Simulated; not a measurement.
## CuRhO2: do energies and stresses tell the same story?

Computed with DFT r2SCAN, scalar-relativistic, plane waves, PAW.

Cutoff 500 eV; k points 12×12×12 on the computed 4-atom cell (Γ-centred); Gaussian smearing, width 0.02 eV; no spin polarisation.

Relaxed cell: R-3m, a = 3.085 Å, b = 3.085 Å, c = 17.023 Å, α = 90.00°, β = 90.00°, γ = 120.00°, 4 atoms in the primitive cell. Whether it is the stable form of this composition wasn't checked.

Energies at zero smearing and pressures from the stress tensor, at volumes with shape and atoms relaxed:
```csv
V (Å³/atom),E − E(first) (meV/atom),P (GPa)
10.994,0.00,11.96
11.345,-19.03,5.58
11.696,-24.99,0.00
12.047,-19.58,-4.83
12.398,-4.31,-9.01
```

Question: Check P = −dE/dV between neighbouring volumes, and get the bulk modulus from the pressures alone.

Answer: With 1 eV/Å³ = 160.2 GPa:
| middle V (Å³/atom) | −ΔE/ΔV (GPa) | mean P (GPa) |
| --- | --- | --- |
| 11.170 | 8.688 | 8.770 |
| 11.521 | 2.723 | 2.792 |
| 11.871 | -2.472 | -2.413 |
| 12.222 | -6.971 | -6.919 |

The two differ by 0.08 GPa at most. The mean of two end pressures misses the average over a step by about ΔV² P″/12, up to 0.07 GPa here; with that taken off 0.01 GPa remains. Around V = 11.696 Å³/atom, the two neighbours give B = −V ΔP/ΔV = 11.696 × 10.41 / 0.702 = 173.5 GPa, against B0 = 172.5 GPa from the Birch–Murnaghan fit of the energies.

A ferromagnetic start lost its moments in a first run, so spin was left out; other magnetic orders weren't tried.

Cost: 6 runs of about 12 core-minutes in all, on AMD EPYC 7R43 (Zen 3) (shared hosts).